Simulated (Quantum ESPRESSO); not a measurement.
# BAs (F-43m): a volume series of phonon spectra, part 5 of 9

Aim: how the vibrations of BAs shift with volume, and the expansion that follows.

Measurements to reproduce:
- volume expansion coefficient 11.55 1e-6/K near room temperature (given in “Basic Physical Properties of Cubic Boron Arsenide (three times its linear coefficient)”, 2019, arxiv:1911.11281)
- volume expansion coefficient 10.8 1e-6/K near room temperature (given in “Thermal expansion coefficients of high thermal conducting BAs and BP materials (three times its linear coefficient)”, 2019, arxiv:1906.04101)

Quantum ESPRESSO 7.5; DFT LDA, scalar-relativistic, plane waves, GBRV ultrasoft pseudopotentials.

So far. Step 4 (Ground state at this cell): On a basis chosen for the relaxed cell the pressure is -0.0060 GPa, small enough for phonons. Step 5 (Born charges and dielectric tensor): The Born charges sum to zero within 0.0044 e; the rest is removed before use. Acoustic frequencies in this log differ from zero by the error of the sum rule, which ph.x does not impose.

### 6. Forces on a displaced cell

One atom (for the harmonic constants) or a pair of atoms (for the cubic ones) is moved by a few hundredths of an ångström; the forces on all atoms give a column of force constants. The threshold is tight because the forces are small.

System of this step: BAs. The cell holds 54 atoms: 27 B and 27 As. Cell: a = 10.072 Å, b = 10.072 Å, c = 10.072 Å, α = 60.0°, β = 60.0°, γ = 60.0°. It derives from BAs, repeated 3×3×3.

The input, disp-00001.in:

```
&CONTROL
  calculation = 'scf'
  prefix      = 'x'
  outdir      = './tmp'
  pseudo_dir  = './pseudo'
  tprnfor     = .true.
  disk_io     = 'none'
/
&SYSTEM
  ibrav       = 0
  nat         = 54
  ntyp        = 2
  ecutwfc     = 40.0
  ecutrho     = 240.0
  occupations = 'fixed'
  nbnd        = 110
/
&ELECTRONS
  conv_thr         = 1.0d-11
  mixing_beta      = 0.7
  electron_maxstep = 100
/
ATOMIC_SPECIES
 B      10.8100  B.upf
 As     74.9216  As.upf
CELL_PARAMETERS angstrom
     0.000000000    7.122125073    7.122125073
     7.122125073    0.000000000    7.122125073
     7.122125073    7.122125073    0.000000000
ATOMIC_POSITIONS crystal
 B      0.001985662   0.000000000   0.000000000
 B      0.333333333   0.000000000   0.000000000
 B      0.666666667   0.000000000   0.000000000
 B      0.000000000   0.333333333   0.000000000
 B      0.333333333   0.333333333   0.000000000
 B      0.666666667   0.333333333   0.000000000
 B      0.000000000   0.666666667   0.000000000
 B      0.333333333   0.666666667   0.000000000
 B      0.666666667   0.666666667   0.000000000
 B      0.000000000   0.000000000   0.333333333
 B      0.333333333   0.000000000   0.333333333
 B      0.666666667   0.000000000   0.333333333
 B      0.000000000   0.333333333   0.333333333
 B      0.333333333   0.333333333   0.333333333
 B      0.666666667   0.333333333   0.333333333
 B      0.000000000   0.666666667   0.333333333
 B      0.333333333   0.666666667   0.333333333
 B      0.666666667   0.666666667   0.333333333
 B      0.000000000   0.000000000   0.666666667
 B      0.333333333   0.000000000   0.666666667
 B      0.666666667   0.000000000   0.666666667
 B      0.000000000   0.333333333   0.666666667
 B      0.333333333   0.333333333   0.666666667
 B      0.666666667   0.333333333   0.666666667
 B      0.000000000   0.666666667   0.666666667
 B      0.333333333   0.666666667   0.666666667
 B      0.666666667   0.666666667   0.666666667
 As     0.083333333   0.083333333   0.083333333
 As     0.416666667   0.083333333   0.083333333
 As     0.750000000   0.083333333   0.083333333
 As     0.083333333   0.416666667   0.083333333
 As     0.416666667   0.416666667   0.083333333
 As     0.750000000   0.416666667   0.083333333
 As     0.083333333   0.750000000   0.083333333
 As     0.416666667   0.750000000   0.083333333
 As     0.750000000   0.750000000   0.083333333
 As     0.083333333   0.083333333   0.416666667
 As     0.416666667   0.083333333   0.416666667
 As     0.750000000   0.083333333   0.416666667
 As     0.083333333   0.416666667   0.416666667
 As     0.416666667   0.416666667   0.416666667
 As     0.750000000   0.416666667   0.416666667
 As     0.083333333   0.750000000   0.416666667
 As     0.416666667   0.750000000   0.416666667
 As     0.750000000   0.750000000   0.416666667
 As     0.083333333   0.083333333   0.750000000
 As     0.416666667   0.083333333   0.750000000
 As     0.750000000   0.083333333   0.750000000
 As     0.083333333   0.416666667   0.750000000
 As     0.416666667   0.416666667   0.750000000
 As     0.750000000   0.416666667   0.750000000
 As     0.083333333   0.750000000   0.750000000
 As     0.416666667   0.750000000   0.750000000
 As     0.750000000   0.750000000   0.750000000
K_POINTS automatic
 3 3 3 0 0 0
```

The run is started by

```bash
OMP_NUM_THREADS=1 mpirun -n 4 pw.x -nk 4 -in disp-00001.in > disp-00001.out
```

Log:

```text
[banner, memory and clock lines left out]
Program PWSCF v.7.5

     Message from routine setup:
     using ibrav=0 with symmetry is DISCOURAGED, use correct ibrav instead

     G-vector sticks info

     bravais-lattice index     =            0
     lattice parameter (alat)  =      19.0337  a.u.
     unit-cell volume          =    4875.9067 (a.u.)^3
     number of atoms/cell      =           54
     number of atomic types    =            2
     number of electrons       =       216.00
     number of Kohn-Sham states=          110
     kinetic-energy cutoff     =      40.0000  Ry
     charge density cutoff     =     240.0000  Ry
     scf convergence threshold =      1.0E-11
     mixing beta               =       0.7000
     number of iterations used =            8  plain     mixing
     Exchange-correlation= SLA  PZ   NOGX NOGC
                           (   1   1   0   0   0   0   0)

     celldm(1)=  19.033711  celldm(2)=   0.000000  celldm(3)=   0.000000
     celldm(4)=   0.000000  celldm(5)=   0.000000  celldm(6)=   0.000000

     crystal axes: (cart. coord. in units of alat)
               a(1) = (   0.000000   0.707107   0.707107 )
               a(2) = (   0.707107   0.000000   0.707107 )
               a(3) = (   0.707107   0.707107   0.000000 )

     reciprocal axes: (cart. coord. in units 2 pi/alat)
               b(1) = ( -0.707107  0.707107  0.707107 )
               b(2) = (  0.707107 -0.707107  0.707107 )
               b(3) = (  0.707107  0.707107 -0.707107 )

     PseudoPot. # 1 for B  read from file:
     ./pseudo/B.upf
     Pseudo is Ultrasoft + core correction, Zval =  3.0
     Using radial grid of  781 points,  4 beta functions with:
                l(1) =   0
                l(2) =   0
                l(3) =   1
                l(4) =   1
     Q(r) pseudized with  8 coefficients,  rinner =    1.100   1.100   1.100

     PseudoPot. # 2 for As read from file:
     ./pseudo/As.upf
     Pseudo is Ultrasoft + core correction, Zval =  5.0
     Using radial grid of  875 points,  6 beta functions with:
                l(1) =   0
                l(2) =   0
                l(3) =   1
                l(4) =   1
                l(5) =   2
                l(6) =   2
     Q(r) pseudized with  8 coefficients,  rinner =    1.300   1.300   1.300
                                                       1.300   1.300

     atomic species   valence    mass     pseudopotential
     B                 3.00    10.81000     B ( 1.00)
     As                5.00    74.92160     As( 1.00)

      2 Sym. Ops. (no inversion) found

   Cartesian axes

     site n.     atom                  positions (alat units)
         1        B      tau(   1) = (   0.0000000   0.0014041   0.0014041  )
         2        B      tau(   2) = (   0.0000000   0.2357023   0.2357023  )
         3        B      tau(   3) = (   0.0000000   0.4714045   0.4714045  )
         4        B      tau(   4) = (   0.2357023   0.0000000   0.2357023  )
         5        B      tau(   5) = (   0.2357023   0.2357023   0.4714045  )
         6        B      tau(   6) = (   0.2357023   0.4714045   0.7071068  )
         7        B      tau(   7) = (   0.4714045   0.0000000   0.4714045  )
         8        B      tau(   8) = (   0.4714045   0.2357023   0.7071068  )
         9        B      tau(   9) = (   0.4714045   0.4714045   0.9428090  )
        10        B      tau(  10) = (   0.2357023   0.2357023   0.0000000  )
        11        B      tau(  11) = (   0.2357023   0.4714045   0.2357023  )
        12        B      tau(  12) = (   0.2357023   0.7071068   0.4714045  )
        13        B      tau(  13) = (   0.4714045   0.2357023   0.2357023  )
        14        B      tau(  14) = (   0.4714045   0.4714045   0.4714045  )
        15        B      tau(  15) = (   0.4714045   0.7071068   0.7071068  )
        16        B      tau(  16) = (   0.7071068   0.2357023   0.4714045  )
[...]
20        B      tau(  20) = (   0.4714045   0.7071068   0.2357023  )
        21        B      tau(  21) = (   0.4714045   0.9428090   0.4714045  )
        22        B      tau(  22) = (   0.7071068   0.4714045   0.2357023  )
        23        B      tau(  23) = (   0.7071068   0.7071068   0.4714045  )
        24        B      tau(  24) = (   0.7071068   0.9428090   0.7071068  )
        25        B      tau(  25) = (   0.9428090   0.4714045   0.4714045  )
        26        B      tau(  26) = (   0.9428090   0.7071068   0.7071068  )
        27        B      tau(  27) = (   0.9428090   0.9428090   0.9428090  )
        28        As     tau(  28) = (   0.1178511   0.1178511   0.1178511  )
        29        As     tau(  29) = (   0.1178511   0.3535534   0.3535534  )
        30        As     tau(  30) = (   0.1178511   0.5892557   0.5892557  )
        31        As     tau(  31) = (   0.3535534   0.1178511   0.3535534  )
        32        As     tau(  32) = (   0.3535534   0.3535534   0.5892557  )
        33        As     tau(  33) = (   0.3535534   0.5892557   0.8249579  )
        34        As     tau(  34) = (   0.5892557   0.1178511   0.5892557  )
        35        As     tau(  35) = (   0.5892557   0.3535534   0.8249579  )
        36        As     tau(  36) = (   0.5892557   0.5892557   1.0606602  )
        37        As     tau(  37) = (   0.3535534   0.3535534   0.1178511  )
        38        As     tau(  38) = (   0.3535534   0.5892557   0.3535534  )
        39        As     tau(  39) = (   0.3535534   0.8249579   0.5892557  )
        40        As     tau(  40) = (   0.5892557   0.3535534   0.3535534  )
        41        As     tau(  41) = (   0.5892557   0.5892557   0.5892557  )
        42        As     tau(  42) = (   0.5892557   0.8249579   0.8249579  )
        43        As     tau(  43) = (   0.8249579   0.3535534   0.5892557  )
[...]
47        As     tau(  47) = (   0.5892557   0.8249579   0.3535534  )
        48        As     tau(  48) = (   0.5892557   1.0606602   0.5892557  )
        49        As     tau(  49) = (   0.8249579   0.5892557   0.3535534  )
        50        As     tau(  50) = (   0.8249579   0.8249579   0.5892557  )
        51        As     tau(  51) = (   0.8249579   1.0606602   0.8249579  )
        52        As     tau(  52) = (   1.0606602   0.5892557   0.5892557  )
        53        As     tau(  53) = (   1.0606602   0.8249579   0.8249579  )
        54        As     tau(  54) = (   1.0606602   1.0606602   1.0606602  )

     number of k points=    10
                       cart. coord. in units 2pi/alat
        k(    1) = (   0.0000000   0.0000000   0.0000000), wk =   0.0740741
[...]
iteration #  9     ecut=    40.00 Ry     beta= 0.70
     Davidson diagonalization with overlap
     ethr =  1.65E-09,  avg # of iterations =  7.2

     total energy              =   -1247.19027660 Ry
     estimated scf accuracy    <       0.00000105 Ry

     iteration # 10     ecut=    40.00 Ry     beta= 0.70
     Davidson diagonalization with overlap
     ethr =  4.84E-10,  avg # of iterations =  5.2

     total energy              =   -1247.19027321 Ry
     estimated scf accuracy    <       0.00000920 Ry

     iteration # 11     ecut=    40.00 Ry     beta= 0.70
     Davidson diagonalization with overlap
     ethr =  4.84E-10,  avg # of iterations =  5.1

     total energy              =   -1247.19027468 Ry
     estimated scf accuracy    <       0.00000015 Ry

     iteration # 12     ecut=    40.00 Ry     beta= 0.70
     Davidson diagonalization with overlap
     ethr =  6.88E-11,  avg # of iterations =  4.0

     total energy              =   -1247.19027466 Ry
     estimated scf accuracy    <       0.00000010 Ry

     iteration # 13     ecut=    40.00 Ry     beta= 0.70
     Davidson diagonalization with overlap
     ethr =  4.66E-11,  avg # of iterations =  3.3

     total energy              =   -1247.19027468 Ry
     estimated scf accuracy    <          3.4E-09 Ry

     iteration # 14     ecut=    40.00 Ry     beta= 0.70
     Davidson diagonalization with overlap
     ethr =  1.57E-12,  avg # of iterations =  6.3

     total energy              =   -1247.19027469 Ry
     estimated scf accuracy    <          3.0E-09 Ry

     iteration # 15     ecut=    40.00 Ry     beta= 0.70
     Davidson diagonalization with overlap
     ethr =  1.41E-12,  avg # of iterations =  2.0

     total energy              =   -1247.19027469 Ry
     estimated scf accuracy    <          5.7E-10 Ry

     iteration # 16     ecut=    40.00 Ry     beta= 0.70
     Davidson diagonalization with overlap
     ethr =  2.63E-13,  avg # of iterations =  3.9

     total energy              =   -1247.19027469 Ry
     estimated scf accuracy    <          4.9E-11 Ry

     iteration # 17     ecut=    40.00 Ry     beta= 0.70
     Davidson diagonalization with overlap
     ethr =  1.00E-13,  avg # of iterations =  4.1

     End of self-consistent calculation

          k = 0.0000 0.0000 0.0000 ( 20827 PWs)   bands (ev):

    -6.9466  -5.2112  -5.2049  -5.2042  -5.2042  -5.2042  -5.2042  -5.2035
    -5.1976  -4.5848  -4.5796  -4.5796  -4.5796  -4.5796  -4.5744  -3.0952
    -3.0845  -3.0839  -3.0834  -3.0833  -3.0830  -3.0830  -3.0827  -3.0826
    -3.0821  -3.0815  -3.0711   0.7431   0.7499   0.7505   0.7510   0.7513
     0.7521   0.7521   0.7528   0.7531   0.7536   0.7543   0.7609   1.7958
     1.7990   1.8019   1.8019   1.8019   1.8019   1.8047   1.8078   2.3926
     2.3935   2.3973   2.3981   2.3985   2.3989   2.3989   2.3993   2.3998
     2.4006   2.4042   2.4052   2.6743   2.6784   2.6793   2.6794   2.6802
     2.6846   5.0908   5.0979   5.0987   5.0992   5.0994   5.0995   5.0995
     5.0995   5.0998   5.1003   5.1010   5.1077   5.5059   5.5102   5.5136
     5.5136   5.5137   5.5143   5.5143   5.5149   5.5150   5.5151   5.5186
     5.5230   7.0618   7.0770   7.0793   7.0797   7.0804   7.0805   7.0809
     7.0809   7.0809   7.0809   7.0813   7.0814   7.0820   7.0824   7.0849
     7.1003   8.6100   8.6152   8.6206   9.8227   9.8270

          k = 0.2357 0.2357-0.2357 ( 20866 PWs)   bands (ev):

    -6.7414  -6.1392  -5.3711  -5.3684  -5.3660  -5.1576  -5.1551  -5.1526
    -4.6882  -4.6856  -4.6830  -4.2262  -3.8970  -3.8941  -3.8915  -3.7326
    -3.7298  -3.7271  -3.0819  -3.0772  -3.0769  -3.0768  -3.0765  -3.0722
[...]
7.5961   7.6031   8.2441   8.2518  10.2072  10.2154

          k = 0.4714 0.0000-0.0000 ( 20831 PWs)   bands (ev):

[...]
7.6346   7.6369   7.6372   7.6394   9.7620  10.3547

          k =-0.0000-0.4714 0.4714 ( 20809 PWs)   bands (ev):

[...]
7.0075   7.2707   7.2709   8.2375  10.0954  11.0974

          k =-0.2357 0.2357 0.2357 ( 20866 PWs)   bands (ev):

[...]
7.5964   7.6004   8.2438   8.2482  10.2085  10.2124

          k = 0.2357 0.2357 0.2357 ( 20866 PWs)   bands (ev):

[...]
7.5986   7.6027   8.2475   8.2521  10.2100  10.2129

          k = 0.0000 0.4714-0.0000 ( 20831 PWs)   bands (ev):

[...]
7.6320   7.6366   7.6372   7.6442   9.7620  10.3547

          k = 0.0000-0.4714-0.4714 ( 20809 PWs)   bands (ev):

[...]
7.0075   7.2667   7.2749   8.2374  10.0956  11.0679

          k =-0.4714 0.0000-0.4714 ( 20809 PWs)   bands (ev):

[...]
7.0100   7.2669   7.2719   8.2408  10.0971  11.0954

          k = 0.4714 0.0000-0.4714 ( 20809 PWs)   bands (ev):

[...]
1.0145   1.0200   1.4380   1.4410   2.0547   2.0582   2.0603   2.0607
     2.5617   2.8703   2.8719   3.4277   3.4308   3.4320   3.4337   3.7498
     3.7802   3.7835   3.8366   3.8394   3.9774   4.0055   4.0084   4.0978
     4.0985   4.3762   4.3787   4.3801   4.3829   4.5118   4.5146   4.5655
     4.5663   4.5671   4.5746   4.5904   4.7444   4.7454   4.7469   4.7488
     5.1628   5.1671   5.2953   5.2963   5.5164   5.5207   5.6120   5.6142
     5.7957   5.8011   5.8027   5.8037   5.8107   6.2873   6.2912   6.2925
     6.2945   6.4989   6.5037   6.6764   6.9150   6.9213   6.9406   6.9468
     7.0053   7.2696   7.2747   8.2341  10.0939  11.0732

     highest occupied, lowest unoccupied level (ev):     8.6206    9.7620

!    total energy              =   -1247.19027469 Ry
     estimated scf accuracy    <          7.8E-12 Ry

     The total energy is the sum of the following terms:
     one-electron contribution =     183.51175476 Ry
     hartree contribution      =      33.23428761 Ry
     xc contribution           =    -922.45705522 Ry
     ewald contribution        =    -541.47926183 Ry

     convergence has been achieved in  17 iterations

     Forces acting on atoms (cartesian axes, Ry/au):

     atom    1 type  1   force =    -0.00036123   -0.00950850   -0.00950850
     atom    2 type  1   force =     0.00022614    0.00031379    0.00031379
     atom    3 type  1   force =    -0.00022230    0.00029879    0.00029879
     atom    4 type  1   force =     0.00004977   -0.00022140    0.00003535
     atom    5 type  1   force =    -0.00000019    0.00003094    0.00003064
     atom    6 type  1   force =    -0.00004797    0.00003087   -0.00022128
     atom    7 type  1   force =     0.00027122   -0.00044755    0.00025704
     atom    8 type  1   force =    -0.00027509    0.00025768   -0.00044387
     atom    9 type  1   force =    -0.00000025    0.00003079    0.00003080
     atom   10 type  1   force =     0.00004977    0.00003535   -0.00022140
     atom   11 type  1   force =    -0.00000019    0.00003064    0.00003094
     atom   12 type  1   force =    -0.00004797   -0.00022128    0.00003087
     atom   13 type  1   force =     0.00003479   -0.00000399   -0.00000399
     atom   14 type  1   force =    -0.00003470   -0.00000391   -0.00000391
     atom   15 type  1   force =     0.00000008    0.00002824    0.00002824
     atom   16 type  1   force =    -0.00000046   -0.00001579   -0.00001579
[...]
atom   47 type  2   force =    -0.00000160   -0.00007564   -0.00006200
     atom   48 type  2   force =     0.00000301   -0.00006173   -0.00007541
     atom   49 type  2   force =    -0.00006210   -0.00001539    0.00002014
     atom   50 type  2   force =     0.00000010   -0.00001347   -0.00001389
     atom   51 type  2   force =     0.00006204    0.00002089   -0.00001607
     atom   52 type  2   force =    -0.00008298   -0.00001356   -0.00001356
     atom   53 type  2   force =     0.00008184   -0.00001334   -0.00001334
     atom   54 type  2   force =     0.00000004   -0.00002396   -0.00002396

     Total force =     0.015891     Total SCF correction =     0.000001
     Message from routine punch:
     Nothing written, as per user request (disk_io='none')
```

Wall time 11 min (4 MPI ranks of Arm Neoverse V2, shared host); 45 min of CPU time.

Numbers from this step:

```yaml
gap_on_the_k_mesh: 1.141 eV
```

Force (size) by element, in eV/Å:

```
element  atoms   mean  spread (r.m.s.)  least  largest
      B     27  0.017            0.065  0.001    0.346
     As     27  0.016            0.038  0.000    0.151
```

The atoms with the largest values:

```
atom       x, y, z (Å)            force (eV/Å)
  B1  0.00, 0.01, 0.01  -0.009, -0.244, -0.244
As28  1.19, 1.19, 1.19     0.068, 0.096, 0.096
As30  1.19, 5.94, 5.94    -0.060, 0.089, 0.089
As34  5.94, 1.19, 5.94     0.001, 0.028, 0.029
As46  5.94, 5.94, 1.19     0.001, 0.029, 0.028
 B19  4.75, 4.75, 0.00    0.007, 0.007, -0.012
  B7  4.75, 0.00, 4.75    0.007, -0.012, 0.007
 B20  4.75, 7.12, 2.37   -0.007, -0.011, 0.007
```

At this level the gap is 1.14 eV on the k-mesh of the self-consistent run, which can miss the band edges.

### 7. Forces on a displaced cell

One atom (for the harmonic constants) or a pair of atoms (for the cubic ones) is moved by a few hundredths of an ångström; the forces on all atoms give a column of force constants. The threshold is tight because the forces are small.

disp-00002.in, as its differences from disp-00001.in of step 6:

```diff
@@ -30,3 +30,3 @@
 ATOMIC_POSITIONS crystal
- B      0.001985662   0.000000000   0.000000000
+ B      0.000000000   0.000000000   0.000000000
  B      0.333333333   0.000000000   0.000000000
@@ -57,3 +57,3 @@
  B      0.666666667   0.666666667   0.666666667
- As     0.083333333   0.083333333   0.083333333
+ As     0.085318996   0.083333333   0.083333333
  As     0.416666667   0.083333333   0.083333333
```

The run is started by

```bash
OMP_NUM_THREADS=1 mpirun -n 4 pw.x -nk 4 -in disp-00002.in > disp-00002.out
```

Log:

```text
[banner, memory and clock lines left out]
Program PWSCF v.7.5

     Message from routine setup:
     using ibrav=0 with symmetry is DISCOURAGED, use correct ibrav instead

     G-vector sticks info

     bravais-lattice index     =            0
     lattice parameter (alat)  =      19.0337  a.u.
     unit-cell volume          =    4875.9067 (a.u.)^3
     number of atoms/cell      =           54
     number of atomic types    =            2
     number of electrons       =       216.00
[...]
atom    1 type  1   force =     0.00233402    0.00347676    0.00347676
     atom    2 type  1   force =    -0.00263695    0.00371834    0.00371834
     atom    3 type  1   force =    -0.00000023    0.00005263    0.00005263
[...]
atom   53 type  2   force =    -0.00000023    0.00001745    0.00001745
     atom   54 type  2   force =    -0.00006831    0.00000333    0.00000333

     Total force =     0.017961     Total SCF correction =     0.000001
     Message from routine punch:
     Nothing written, as per user request (disk_io='none')
[key lines of the parts left out:]
!    total energy              =   -1247.19023230 Ry
convergence has been achieved in  19 iterations
```

It took 12 min on 4 MPI ranks; 48 min of CPU time.

[end of part 5 of 9]

[Logs are printed without paths, hosts, clocks, repeated set-up lines and the standing remarks that a program may print on its own settings, such as how far it seeks lower states.]

[Hosts, paths, dates, database ids (printed as entryN), source tags and the programs' standing remarks are cut or masked in the printed files.]

[A step with changed settings may run another functional than the one named; its input shows which.]

[Of the runs on displaced cells, only some may be shown.]
